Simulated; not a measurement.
LiPt: pressure against volume

LiPt, P-6m2, a = 2.739 Å, c = 4.187 Å. The structure is a COD entry; whether it is the stable form wasn't checked. The program: r2SCAN, PAW, 500 eV, Γ-centred 18×18×10 mesh on 2 atoms, Gaussian smearing 0.10 eV; no spin polarisation. Shape and atoms are relaxed at each volume; pressure is positive in compression.

| V (Å³/atom) | P (GPa) |
| --- | --- |
| 12.791 | 8.27 |
| 13.199 | 3.81 |
| 13.608 | 0.00 |
| 14.016 | -3.26 |
| 14.424 | ? |

Task: Take V0 = 13.608 Å³/atom, fit the third-order Birch–Murnaghan form to the other rows, and predict the missing pressure.

Result: With the Eulerian strain f = ½[(V0/V)^(2/3) − 1] and y = P/[3f(1 + 2f)^(5/2)], the form is the line y = B0 + 1.5 B0 (B0′ − 4) f. Rows (f, y): 0.02107, 118.0; 0.01028, 117.4; -0.00975, 117.1. Means f = 0.007200, y = 117.50; Σ(Δf)² = 0.0004892, ΣΔfΔy = 0.01341; the slope is their ratio. y = 117.3 + 27.41 f GPa, so B0 = 117.3 GPa and B0′ = 4 + 2 × (27.41)/(3 × 117.3) = 4.16. At V = 14.424, f = -0.01904, y = 116.78 and P = -6.05 GPa. The run gave -6.04 GPa, so the fit is 0.01 GPa too low, within twice the rms miss on the fitted rows (0.006 GPa). The form still works here, 33 % of the fitted range beyond its end.

Spin–orbit coupling is left out, which can shift energies with elements as heavy as these.

Cost: 5 runs of about 12 core-minutes in all, on Arm Neoverse N1 (shared hosts).